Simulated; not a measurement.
ZnCdSe2:

```xyz
4
Lattice="4.1505 0.0000 0.0000 0.0000 4.1505 0.0000 0.0000 0.0000 5.9620" Properties=species:S:1:pos:R:3 pbc="T T T"
Cd    0.0000    0.0000    0.0000
Se    2.0752    0.0000    1.6331
Se    0.0000    2.0752    4.3289
Zn    2.0752    2.0752    2.9810
```

The cell comes from a database or a generator and needn't be the stable form of this composition.

Base run:

- Program: an electronic-structure code
- Functional: PBE
- Potentials or basis: built-in PAW
- Cutoff: 420 eV (not typed: the program's choice for these potentials)
- k mesh: 5 × 5 × 4
- Occupations: fermi-dirac, width 0.05 eV
- Spin: spin-orbit coupling, no magnetisation

Its results: band gap on the k mesh 0.66 eV, direct; pressure 1.7 GPa; largest force 0.037 eV/Å.

After a change of settings the same cell gave: band gap on the k mesh 0.78 eV, direct; pressure 1.7 GPa; largest force 0.033 eV/Å. Which change was it?
A. functional from PBE to PBEsol; spin from spin-orbit coupling, no magnetisation to no spin polarisation; potential files from those of the base run to others of the same set
B. spin from spin-orbit coupling, no magnetisation to no spin polarisation; potential files from those of the base run to others of the same set
C. functional from PBE to RPBE; spin from spin-orbit coupling, no magnetisation to no spin polarisation; potential files from those of the base run to others of the same set
D. functional from PBE to LDA; spin from spin-orbit coupling, no magnetisation to no spin polarisation; potential files from those of the base run to others of the same set

B.

Spin-orbit coupling splits the band edges, which narrows the gap.

Cost: 8 timed runs behind this (inputs of 4 atoms) needed 16 to 85 s of wall time each (median 21 s), on 2 threads of Intel Xeon Platinum 8259CL (Skylake/Cascade Lake). Of these: LDA band structure, 16 s; PBEsol band structure, 16 s; PBE band structure, 19 s; RPBE band structure, 23 s; PBE band structure with spin-orbit coupling, 85 s. The times give a sense of scale, and aren't a controlled comparison. The hosts were shared, so the times are rough. The program was a development build.
